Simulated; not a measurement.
# GaGeTe (R-3m): notebook, part 2 of 2

## (4) Relaxation of cell and atoms, PBE+D3(BJ)-ATM

Contents of input.yaml:

```yaml
crystal:
  lattice:
    - [2.0360825463, 1.1755328062, 12.0049082522]
    - [-2.0360825463, 1.1755328062, 12.0049082522]
    - [0.0, -2.3510656124, 12.0049082522]
  atoms:
    - { symbol: Te, position: [0.88636525, 0.88636525, 0.88636525] }
    - { symbol: Te, position: [0.11363475, 0.11363475, 0.11363475] }
    - { symbol: Ge, position: [0.67776313, 0.67776313, 0.67776313] }
    - { symbol: Ge, position: [0.32223687, 0.32223687, 0.32223687] }
    - { symbol: Ga, position: [0.74540703, 0.74540703, 0.74540703] }
    - { symbol: Ga, position: [0.25459297, 0.25459297, 0.25459297] }
hamiltonian:
  xc: pbe
  pseudopotentials: { kind: paw }
  dispersion: d3bjatm
kpoints:
  mp_grid: { grid: [8, 8, 8] }
scf:
  occupations: { method: fermi_dirac, width: 0.05 }
output:
  forces: true
  stress: true
  eigenvalues: true
relax:
  f_tol: 0.01
  max_steps: 40
  cell: { stress_tol: 0.05 }
```

Potentials or basis: built-in PAW.

Started as:

```bash
$ dft run input.yaml --threads 2 --pin off --max-ram 5632MiB --backend cpu --events-out ev --progress --plain --runs-dir out
```

Output:

```text
Warning: RAYON_NUM_THREADS=2 ignored (pool sized by the plan → 2); use --threads N
basis.fft_grid_basis auto: the FFT boxes are laid along the combinations [[1, 0, -1], [0, 1, -1], [0, 0, 1]] of the cell's own vectors, 4.072, 4.072 and 12.233 Å long. The dense box has 30×30×90 points. Along the cell's own vectors, as sized, it would have 90×90×90, 9.00 times as many. Of the 12 symmetry operations that the crystal satisfies within crystal.symmetry.tolerance (time reversal apart; of a slab, those that keep its plane) the dense box along the cell's own vectors carries 12, and the one as laid loses 8 of those. basis.fft_grid_basis: typed keeps the cell's own vectors: state it where this run's energies or levels are differenced outside the engine with another run's, or held beside a run that keeps those vectors.
Engine: dft, aarch64-unknown-linux-gnu
Pseudopotentials: kind: paw
Pseudopotential: Te, paw, valence charge 16, recommended cutoff 420 eV (normal), Te.paw
Pseudopotential: Ge, paw, valence charge 14, recommended cutoff 420 eV (normal), Ge.paw
Pseudopotential: Ga, paw, valence charge 13, recommended cutoff 420 eV (normal), Ga.paw
Functional definition: PBE
[... 135 lines left out ...]
  k-point 2: bands = ["-29.2496", "-29.2495", "-29.2479", "-29.2478", "-29.1959", "-29.1956", "-29.1949", "-29.1943", "-29.1760", "-29.1757", "-16.9059", "-16.8957", "-16.8234", "-16.8037", "-16.7969", "-16.7412", "-16.7033", "-16.6936", "-16.6459", "-16.6350", "-7.5058", "-7.5048", "-7.4633", "-7.4631", "-7.4477", "-7.4414", "-7.4227", "-7.4225", "-7.4149", "-7.4146", "-4.3734", "-4.0830", "-3.0808", "0.7604", "2.2162", "3.0666", "4.0727", "4.2863", "5.6532", "5.8102", "6.0257", "6.4132", "6.9022", "8.7935", "9.2672", "9.7348", "10.2870", "11.2274", "11.8927", "12.3800", "12.4277", "13.0714"]
  k-point 64: bands = ["-29.2496", "-29.2496", "-29.2495", "-29.2495", "-29.1954", "-29.1954", "-29.1943", "-29.1943", "-29.1770", "-29.1766", "-16.8932", "-16.8932", "-16.8308", "-16.8308", "-16.7844", "-16.7585", "-16.6773", "-16.6773", "-16.6520", "-16.6520", "-7.4731", "-7.4731", "-7.4731", "-7.4731", "-7.4614", "-7.4524", "-7.4140", "-7.4140", "-7.4137", "-7.4137", "-4.8838", "-4.7099", "-3.6361", "0.6936", "2.9583", "4.1038", "6.5191", "6.5191", "6.5924", "6.5924", "7.1365", "7.1365", "7.9430", "7.9693", "8.5829", "9.3600", "10.4417", "10.4417", "11.2806", "11.2806", "11.8252", "11.8252"]
--- Relaxed structure (5 steps of the walk, 5 accepted, 1 SCFs on fresh bases) ---
  F+E_penalty+E_count = -30119.11356382 eV   max|allowed force component| = 4.852e-3 eV/Å   (the final SCF, on the basis selected at the relaxed cell)
  cell:  # Å, volume = 166.4395 Å³
    - [2.0367797516111277, 1.1759353378726656, 11.58184026017397]
    - [-2.0367797516111277, 1.1759353378726656, 11.58184026017397]
    - [3.854209479493355e-34, -2.351870675745331, 11.58184026017397]
  atoms:
    - { symbol: Te, position: [0.8813711829751198, 0.8813711829751198, 0.8813711829751198] }
    - { symbol: Te, position: [0.11862881702488016, 0.11862881702488016, 0.11862881702488016] }
    - { symbol: Ge, position: [0.6782009431670045, 0.6782009431670045, 0.6782009431670045] }
    - { symbol: Ge, position: [0.3217990568329955, 0.3217990568329955, 0.3217990568329955] }
    - { symbol: Ga, position: [0.748596997158277, 0.748596997158277, 0.748596997158277] }
    - { symbol: Ga, position: [0.25140300284172296, 0.25140300284172296, 0.25140300284172296] }
```

It took 97 s on 2 threads of Arm Neoverse V2, shared host; peak memory 0.76 GiB.

Results:

```yaml
Free_energy: -30119.1136 eV
Relaxed_volume: 27.74 Å³/atom
Relaxed_cell: a = 11.818 Å, b = 11.818 Å, c = 11.818 Å, α = 19.85°, β = 19.85°, γ = 19.85°
Space_group_after_relaxing_to_0.05_Å: R-3m (No. 166)
Energy_gained_by_relaxing: 5.7 meV/atom
Ionic_steps: 6
Pressure_after_relaxing: 0.0 GPa
Largest_force_after_relaxing: 0.005 eV/Å
Band_gap_on_the_k_mesh: none (metal or under the smearing width)
```

Forces on the atoms (eV/Å):
```
Te   0.000  0.000 -0.004
Te   0.000  0.000  0.004
Ge   0.000  0.000  0.001
Ge   0.000  0.000 -0.001
Ga   0.000  0.000 -0.005
Ga   0.000  0.000  0.005
```

The path:
```tsv
step	energy change (eV)	largest force (eV/Å)	volume (Å³)
1	0.0000	0.2058	172.40
2	-0.0146	0.3011	167.29
3	-0.0333	0.0519	167.42
4	-0.0355	0.0130	166.13
5	-0.0356	0.0048	166.44
6	-0.0345	0.0049	166.44
```

Final structure:
```xyz
6
Lattice="2.0368 1.1759 11.5818 -2.0368 1.1759 11.5818 0.0000 -2.3519 11.5818" Properties=species:S:1:pos:R:3 pbc="T T T"
Te    0.0000    0.0000   30.6237
Te    0.0000    0.0000    4.1218
Ge    0.0000    0.0000   23.5644
Ge    0.0000    0.0000   11.1811
Ga    0.0000    0.0000   26.0104
Ga    0.0000    0.0000    8.7351
```

Caveat: the plane-wave basis is chosen anew once the cell has moved, so the energies of steps on either side of that aren't comparable; pairwise dispersion overbinds metals, which lowers pressure and volume. The run has no spin-orbit coupling, so splittings on Te are missing.

## (5) Relaxation of cell and atoms, PBE+D4

input.yaml, as its differences from that of step 4:

```diff
@@ -15,3 +15,3 @@
   pseudopotentials: { kind: paw }
-  dispersion: d3bjatm
+  dispersion: d4
 kpoints:
```

Started as:

```bash
$ dft run input.yaml --threads 2 --pin off --max-ram 5632MiB --backend cpu --events-out ev --progress --plain --runs-dir out
```

Run time: 1.8 min. Hardware: 2 threads of Arm Neoverse V2, shared host; peak memory 0.76 GiB.

It converged, with:

```
Free energy                            : -30119.6274 eV
Relaxed volume                         : 27.29 Å³/atom
Relaxed cell                           : a = 11.710 Å, b = 11.710 Å, c = 11.710 Å, α = 19.96°, β = 19.96°, γ = 19.96°
Space group after relaxing (to 0.05 Å) : R-3m (No. 166)
Energy gained by relaxing              : 9.3 meV/atom
Ionic steps                            : 7
Pressure after relaxing                : 0.0 GPa
Largest force after relaxing           : 0.004 eV/Å
Band gap on the k mesh                 : none (metal or under the smearing width)
```

Forces in eV/Å, atoms in the order of the input:
```
Te   0.000  0.000  0.004
Te   0.000  0.000 -0.004
Ge   0.000  0.000  0.000
Ge   0.000  0.000  0.000
Ga   0.000  0.000 -0.001
Ga   0.000  0.000  0.001
```

The path:
```
step  energy change (eV)  largest force (eV/Å)  volume (Å³)
   1              0.0000                0.2051       172.40
   2             -0.0339                0.2740       165.65
   3             -0.0547                0.0859       164.31
   4             -0.0572                0.0054       163.98
   5             -0.0557                0.0054       163.98
   6             -0.0557                0.0039       163.72
   7             -0.0557                0.0039       163.72
```

Final structure:
```yaml
crystal:
  lattice:
    - [2.02963, 1.17181, 11.47295]
    - [-2.02963, 1.17181, 11.47295]
    - [0.00000, -2.34361, 11.47295]
  atoms:
    - { symbol: Te, position: [0.88041, 0.88041, 0.88041] }
    - { symbol: Te, position: [0.11959, 0.11959, 0.11959] }
    - { symbol: Ge, position: [0.67830, 0.67830, 0.67830] }
    - { symbol: Ge, position: [0.32170, 0.32170, 0.32170] }
    - { symbol: Ga, position: [0.74914, 0.74914, 0.74914] }
    - { symbol: Ga, position: [0.25086, 0.25086, 0.25086] }
```

Levels at points of the mesh, in eV from the Fermi level:
| k point | band 40 | band 41 | band 42 | band 43 | band 44 | band 45 | band 46 | band 47 |
| --- | --- | --- | --- | --- | --- | --- | --- | --- |
| (0.00, 0.00, 0.00) | -1.24 | -1.24 | -0.87 | -0.87 | 0.28 | 1.32 | 1.47 | 2.46 |
| (0.00, 0.00, -0.50) | -2.83 | -2.82 | -2.18 | -2.06 | 0.82 | 0.83 | 1.11 | 1.85 |
| (0.00, -0.50, -0.50) | -2.65 | -2.52 | -2.21 | -1.70 | 0.16 | 0.93 | 1.04 | 1.54 |
| (-0.50, -0.50, -0.50) | -1.36 | -0.82 | -0.82 | 0.03 | 0.06 | 0.67 | 1.44 | 2.49 |

Caveat: the plane-wave basis is chosen anew once the cell has moved, so the energies of steps on either side of that aren't comparable; pairwise dispersion overbinds metals, which lowers pressure and volume. The run has no spin-orbit coupling, so splittings on Te are missing.

## (6) The runs side by side

```tsv
level	gap on the mesh (eV)	pressure (GPa)	relaxed volume (Å³/atom)
PBE	0.27	0.0	30.53
PBE+D3(BJ)	none	0.0	27.57
PBE+D3(BJ)-ATM	none	0.0	27.74
PBE+D4	none	0.0	27.29
```

Alike in all rows: task relaxation of cell and atoms; potentials or basis built-in PAW; no spin polarisation; cell relaxed; k mesh 8 × 8 × 8; cutoff (eV) 420; smearing fermi-dirac 0.05 eV.

Caveats: the plane-wave basis is chosen anew once the cell has moved, so the energies of steps on either side of that aren't comparable; pairwise dispersion overbinds metals, which lowers pressure and volume (some runs); spin-orbit coupling is left out, which moves the levels of the heavy elements (some runs).

Total energies depend on the potentials used, so only differences within one code and one set of settings carry meaning.
